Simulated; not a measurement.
**AgI: stress in a strained cell**

Aim: deform AgI (equal xx and yy strain of -2 %) and compute stress, forces and field gradients with LAPW, PAW and all-electron datasets made for the crystal.

Method: DFT PBE, scalar-relativistic.

### 1 The starting structure

It takes space group P6_3mc (No. 186, hexagonal). The conventional cell has a = 4.580 Å, b = 4.580 Å, c = 7.510 Å, α = 90.00°, β = 90.00°, γ = 120.00°. Ag (site symmetry 3m) has 4 I at 2.81 to 2.82 Å as nearest neighbours. I (site symmetry 3m) has 4 Ag at 2.81 to 2.82 Å as nearest neighbours.

As a file:

```cif
data_structure
_symmetry_space_group_name_H-M 'P6_3mc'
_symmetry_Int_Tables_number 186
_cell_length_a 4.5800
_cell_length_b 4.5800
_cell_length_c 7.5100
_cell_angle_alpha 90.000
_cell_angle_beta 90.000
_cell_angle_gamma 120.000
_cell_volume 136.43
loop_
_atom_site_label
_atom_site_type_symbol
_atom_site_symmetry_multiplicity
_atom_site_Wyckoff_symbol
_atom_site_fract_x
_atom_site_fract_y
_atom_site_fract_z
_atom_site_occupancy
Ag1 Ag 2 b 0.33333 0.66667 0.00000 1
I1 I 2 b 0.33333 0.66667 0.37500 1
```

The file gives the conventional cell by its symmetry; the runs use the cell typed in the input.

Atoms are numbered in the order of the input: Ag1, Ag2, I3, I4.

### 2 The deformed structure

Space group P6_3mc before, P6_3mc after.

### 3 Full-potential LAPW

The input, input.yaml:

```yaml
crystal:
  lattice:
    - [4.4884015492, 0.0, 0.0]
    - [-2.2442007746, 3.8870697639, 0.0]
    - [0.0, 0.0, 7.51]
  atoms:
    - { symbol: Ag, position: [0.3333333333, 0.6666666667, 0.0] }
    - { symbol: Ag, position: [0.6666666667, 0.3333333333, 0.5] }
    - { symbol: I, position: [0.3333333333, 0.6666666667, 0.375] }
    - { symbol: I, position: [0.6666666667, 0.3333333333, 0.875] }
kpoints:
  mp_grid: { grid: [8, 8, 4] }
  band_path:
    path:
      - [0.0, 0.0, 0.0]
      - [0.5, 0.0, 0.0]
      - [0.3333333333, 0.3333333333, 0.0]
      - [0.0, 0.0, 0.0]
      - [0.0, 0.0, 0.5]
      - [0.5, 0.0, 0.5]
      - [0.3333333333, 0.3333333333, 0.5]
      - [0.0, 0.0, 0.5]
      - [0.5, 0.0, 0.5]
    npoints: 5
scf:
  occupations: { method: fermi_dirac, width: 0.01 }
hamiltonian:
  xc: pbe
  pseudopotentials: { kind: all_electron, lapw: { basis_error: 0.0005 } }
output:
  forces: true
  stress: true
  eigenvalues: true
```

The run is started by

```sh
dft run input.yaml --threads 1 --pin off --max-ram 4096MiB --backend cpu --events-out ev --progress --plain --runs-dir out
```

The program printed (excerpt; [...] marks lines left out):

```text
LAPW: plane waves up to 8.598 Å⁻¹, error target 5.0e-4 eV per atom; small_component_spin mean_spin; Ag in spheres of 1.390 Å, 29 of its electrons in bands, Dirac shells []; I in spheres of 1.366 Å, 25 of its electrons in bands, Dirac shells []
[...]
Pseudopotentials: kind: all_electron
Pseudopotential: Ag, LAPW, valence charge 29, Koelling and Harmon's equation, gaussian nucleus
Pseudopotential: I, LAPW, valence charge 25, Koelling and Harmon's equation, gaussian nucleus
Functional definition: PBE
[...]
Crystal: 4 atoms, lattice volume = 131.025 Å³
Basis set: ecut = 281.68573381417923 eV, 1401 PW (Γ), exchange–correlation at level 2
Bands: 65, of which v1, the nominal top of the filled ones, is band 54 counted from 1 (53 counted from 0)
Symmetry: 12 space group operations
Space group: P63mc (ITA 186), of the structure as read, at distance tolerance 5.1e-5 Å
k-points: 30 of 256 (time reversal used)
[...]
SCF iter   1: F=—  HF=-676597.487647 eV  |F-HF|=—  |Δ(HF+E_count)|=         —  Δρ=1.18e-2  dr2=2.70e-1  ethr=2.47e-4  ⟨swp⟩=3.0  Hψ=12265  notcnv=0
[...]
the basis was enlarged: its passes take 166.5 KiB over the memory plan, 1 of 1 planned eigensolver slots
[...]
SCF iter   9: F=-676597.300457 eV  HF=-676597.300457 eV  |F-HF|=8.96e-8  |Δ(HF+E_count)|=   8.84e-7  Δρ=4.72e-6  dr2=4.74e-8  ethr=3.80e-10  ⟨swp⟩=3.0  Hψ=5956  notcnv=0
[...]
NSCF: frozen V_eff on 41 k-points
SCF converged after 9 iterations
Free energy (F): -676597.300457 eV
[...]
E sigma→0 (E₀):  -676597.300457 eV
Fermi energy:    9.548863 eV
[...]
--- Forces (eV/Å), atoms counted from 1 ---
  atom   1  Ag     0.00000000     0.00000000     0.15549861
  atom   2  Ag     0.00000000    -0.00000000     0.15549861
  atom   3  I      0.00000000     0.00000000    -0.15549747
  atom   4  I      0.00000000    -0.00000000    -0.15549747
[...]
--- Stress (GPa, compression-positive) ---
        4.174349       0.000000       0.000000
        0.000000       4.174349       0.000000
        0.000000       0.000000       2.711728
  P = ⅓ Tr σ = 3.6868 GPa (36.868 kbar)
--- Band table (eV; the first three rows and the last of 30) ---
[...]
```

Wall time 3.3 min (1 thread of Arm Neoverse V1, shared host); peak memory 0.63 GiB.

This run gives: pressure 3.69 GPa; gap 1.34 eV, direct at Γ; largest force 0.155 eV/Å.

### 4 PAW on the default files

The input, input.yaml:

```yaml
crystal:
  lattice:
    - [4.4884015492, 0.0, 0.0]
    - [-2.2442007746, 3.8870697639, 0.0]
    - [0.0, 0.0, 7.51]
  atoms:
    - { symbol: Ag, position: [0.3333333333, 0.6666666667, 0.0] }
    - { symbol: Ag, position: [0.6666666667, 0.3333333333, 0.5] }
    - { symbol: I, position: [0.3333333333, 0.6666666667, 0.375] }
    - { symbol: I, position: [0.6666666667, 0.3333333333, 0.875] }
kpoints:
  mp_grid: { grid: [8, 8, 4] }
scf:
  occupations: { method: fermi_dirac, width: 0.01 }
hamiltonian:
  xc: pbe
  pseudopotentials: { kind: paw }
output:
  forces: true
  stress: true
  eigenvalues: true
  efg: { contact_densities: true }
```

The run is started by

```sh
dft run input.yaml --threads 1 --pin off --max-ram 4096MiB --backend cpu --events-out ev --progress --plain --runs-dir out
```

The program printed:

```text
Ag, I: output.efg is read without spin–orbit coupling, which moves field gradients at and beside such atoms by some per cent and up to a factor of two; PAW files take it under magnetization.noncollinear and magnetization.spin_orbit
Engine: dft
Pseudopotentials: kind: paw
Pseudopotential: Ag, paw, valence charge 19, recommended cutoff 420 eV (normal)
Pseudopotential: I, paw, valence charge 17, recommended cutoff 420 eV (normal)
Functional definition: PBE
  parameter kappa = 0.804
  parameter beta = 0.06672455060314922
  exchange = pbe_x(kappa = kappa, mu = beta*pi^2/3)
  correlation = pbe_c(beta = beta)
Crystal: 4 atoms, lattice volume = 131.025 Å³
Basis set: ecut = 420 eV, 2575 PW (Γ), exchange–correlation on 64×64×108 points (8 copies of the dense FFT grid, shifted against one another)
Bands: 44, of which v1, the nominal top of the filled ones, is band 36 counted from 1 (35 counted from 0)
Symmetry: 12 space group operations
Space group: P63mc (ITA 186), of the structure as read, at distance tolerance 5.1e-5 Å
k-points: 30 of 256 (time reversal used)
Non-local potential: Ag, projectors of the file, l = 0: 3, l = 1: 2, l = 2: 2, l = 3: 1
Non-local potential: I, projectors of the file, l = 0: 2, l = 1: 2, l = 2: 2, l = 3: 2
PAW form: soft (Blöchl's): semilocal exchange-correlation on the pseudo side does not see the compensation charge
PAW one-centre angular grid: Ag, 590 points (default); XC on 64 Gauss nodes
PAW one-centre angular grid: I, 590 points (default); XC on 64 Gauss nodes
Initial density: superposition of atomic densities (neutral atoms: chi_scale 0, normalization atom), corrected by the library's trained network
Initial wavefunctions: pseudopotential atomic-orbital guess
Functional: x = pbe(κ = 0.804, μ = 0.2195149727645171), c = pbe(β = 0.06672455060314922)
SCF iter   1: F=—  HF=-30207.852625 eV  |F-HF|=—  |Δ(HF+E_count)|=         —  Δρ=9.35e-4  dr2=1.82e-3  ethr=1.77e-3  ⟨swp⟩=8.1  Hψ=5836  notcnv=0
preconditioner: auto → Resta (q_TF=auto, 2.469 Å⁻¹)  ε∞=4.9  [insulator: Δε(μ)=1.339 eV  Ē_g=9.842 eV  σ=0.010 eV  W_gap=1.00  n_scr=34 (ndim 8)  ℏωp=19.5 eV  f_vac=0.207  D(μ)=0.00/eV (n_scr^D=0)  ε∞_Penn≈4.9]
SCF iter   2: F=—  HF=-30207.853433 eV  |F-HF|=—  |Δ(HF+E_count)|=   8.09e-4  Δρ=6.22e-4  dr2=7.69e-4  ethr=2.53e-6  ⟨swp⟩=3.0  Hψ=2773  notcnv=0  defer=87
SCF iter   3: F=—  HF=-30207.853462 eV  |F-HF|=—  |Δ(HF+E_count)|=   2.90e-5  Δρ=2.77e-4  dr2=1.30e-4  ethr=1.07e-6  ⟨swp⟩=2.0  Hψ=1912  notcnv=0  defer=57
automatic band count: iteration 3 solves 43 bands in place of 44: the levels show a gap, and the empty bands left out lie too high to hold charge; the band table lists the bands solved (type scf.n_extra_bands for more)
SCF iter   4: F=—  HF=-30207.853515 eV  |F-HF|=—  |Δ(HF+E_count)|=   5.27e-5  Δρ=9.78e-5  dr2=1.30e-5  ethr=1.80e-7  ⟨swp⟩=2.0  Hψ=1920  notcnv=0  defer=57
SCF iter   5: F=—  HF=-30207.853546 eV  |F-HF|=—  |Δ(HF+E_count)|=   3.07e-5  Δρ=3.74e-5  dr2=2.87e-6  ethr=1.80e-8  ⟨swp⟩=2.0  Hψ=1720  notcnv=0  defer=57
SCF iter   6: F=—  HF=-30207.853552 eV  |F-HF|=—  |Δ(HF+E_count)|=   5.57e-6  Δρ=9.48e-6  dr2=1.60e-7  ethr=3.99e-9  ⟨swp⟩=2.0  Hψ=1773  notcnv=0  defer=57
SCF iter   7: F=-30207.853552 eV  HF=-30207.853552 eV  |F-HF|=1.66e-8  |Δ(HF+E_count)|=   2.54e-7  Δρ=5.00e-6  dr2=3.98e-8  ethr=1.39e-10  ⟨swp⟩=10.3  Hψ=5647  notcnv=0
SCF 1 converged in 7 iterations: F = -30207.853552 eV  dr2 = 3.98e-8
SCF converged after 7 iterations
Free energy (F): -30207.853552 eV
Harris-Foulkes:  -30207.853552 eV  (|F-HF|=1.66e-8)
Internal energy: -30207.853552 eV  (E = F + TS)
E sigma→0 (E₀):  -30207.853552 eV
Fermi energy:    8.185789 eV
--- Per-component energies (eV) ---
  E_band       = -1524.272714
  E_kinetic    = 1435.750628
  E_local      = -10845.851878  (includes V_loc(G=0)·N_el)
  E_nonlocal   = -16.369291
  E_hartree    = 5145.718348
  E_xc         = -624.233870
  E_vxc        = -724.809212  (∫ρ·V_xc dr)
  E_paw        = -17441.948555  (= ΣΔE_a)
  E_vpaw       = -1664.448529  (= ΣTr[D̂ρ^β])
  E_aug_tail   = 0.000624  (compensation charges beyond the density's cutoff)
  E_ewald      = -7860.919557
  E_smearing   = -0.000000  (= −TS)
  E_closure    = -0.000000  (closes the sum)
  Σ components = -30207.853552   (vs F -30207.853552, Δ=0.00e0)
--- Forces (eV/Å), atoms counted from 1 ---
  atom   1  Ag     0.00000000    -0.00000000     0.15504153
  atom   2  Ag    -0.00000000     0.00000000     0.15504153
  atom   3  I      0.00000000    -0.00000000    -0.15505786
  atom   4  I      0.00000000     0.00000000    -0.15505786
  max |Σ_I F_I| component: 3.27e-5 eV/Å
--- Stress (GPa, compression-positive) ---
        4.159719       0.000000       0.000000
        0.000000       4.159719       0.000000
       -0.000000       0.000000       2.698832
  P = ⅓ Tr σ = 3.6728 GPa (36.728 kbar)
--- PAW observables at the nuclei: V_zz in 10²¹ V/m², potentials from the cell's mean, atoms counted from 1 ---
  atom   1  Ag V_zz =    +1.024644   η = 0.0000   by run symmetry: allowed
            electrostatic potential = -7474.448741 V   contact ρ = 948380.424453 e/Å³
  atom   2  Ag V_zz =    +1.024644   η = 0.0000   by run symmetry: allowed
            electrostatic potential = -7474.448741 V   contact ρ = 948380.424453 e/Å³
  atom   3  I  V_zz =    +0.987505   η = 0.0000   by run symmetry: allowed
            electrostatic potential = -8888.091156 V   contact ρ = 1603923.294308 e/Å³
  atom   4  I  V_zz =    +0.987505   η = 0.0000   by run symmetry: allowed
            electrostatic potential = -8888.091156 V   contact ρ = 1603923.294308 e/Å³
--- Band table (eV; the first three rows and the last of 30) ---
  k-point 0: bands = ["-83.2648", "-83.2648", "-46.7838", "-46.7838", "-46.7838", "-46.7838", "-46.7777", "-46.7776", "-37.4952", "-37.4952", "-37.4952", "-37.4952", "-37.4952", "-37.4948", "-37.4909", "-37.4909", "-37.4908", "-37.4908", "-5.5858", "-5.2752", "2.9932", "2.9932", "3.0231", "3.0550", "3.1304", "3.1304", "4.1636", "4.1636", "4.2636", "4.2636", "4.3820", "6.7798", "6.7798", "7.3613", "7.5117", "7.5117", "8.8530", "10.1791", "13.1459", "13.2563", "13.2563", "14.1598", "14.1599"]
  k-point 1: bands = ["-83.2648", "-83.2648", "-46.7838", "-46.7838", "-46.7838", "-46.7838", "-46.7777", "-46.7776", "-37.4952", "-37.4952", "-37.4952", "-37.4952", "-37.4951", "-37.4949", "-37.4909", "-37.4909", "-37.4908", "-37.4908", "-5.5423", "-5.3229", "2.9794", "2.9865", "3.0091", "3.0091", "3.1055", "3.1055", "4.1816", "4.1816", "4.2528", "4.2528", "4.7682", "6.6707", "6.8806", "6.8806", "7.3973", "7.3973", "9.5347", "10.2221", "12.8600", "13.3288", "13.3288", "13.9441", "13.9441"]
  k-point 2: bands = ["-83.2648", "-83.2648", "-46.7838", "-46.7838", "-46.7838", "-46.7838", "-46.7776", "-46.7776", "-37.4952", "-37.4952", "-37.4952", "-37.4952", "-37.4950", "-37.4950", "-37.4909", "-37.4909", "-37.4909", "-37.4909", "-5.4347", "-5.4347", "2.9375", "2.9375", "3.0529", "3.0529", "3.0529", "3.0529", "4.2207", "4.2207", "4.2207", "4.2207", "5.6401", "5.6401", "7.1323", "7.1323", "7.1323", "7.1323", "10.1815", "10.1815", "13.0448", "13.0448", "13.5732", "13.5732", "13.5732"]
  k-point 29: bands = ["-83.2648", "-83.2648", "-46.7839", "-46.7839", "-46.7838", "-46.7838", "-46.7776", "-46.7776", "-37.4956", "-37.4956", "-37.4953", "-37.4953", "-37.4948", "-37.4948", "-37.4908", "-37.4908", "-37.4908", "-37.4908", "-5.1702", "-5.1702", "2.9605", "2.9605", "3.1800", "3.1800", "3.4519", "3.4519", "4.1606", "4.1606", "4.3997", "4.3997", "4.5437", "4.5437", "5.4799", "5.4799", "6.1950", "6.1950", "11.2982", "11.2982", "13.0277", "13.0277", "13.5215", "13.5215", "15.4676"]
```

Run time: 19 s. Hardware: 1 thread of Arm Neoverse V1, shared host; peak memory 0.43 GiB.

Result: pressure 3.67 GPa; gap on the k mesh 1.34 eV; largest force 0.155 eV/Å; Vzz Ag1 1.02 (η = 0.00), I3 0.99 (η = 0.00) (10²¹ V/m²).

(Continued in part 2 of 2.)
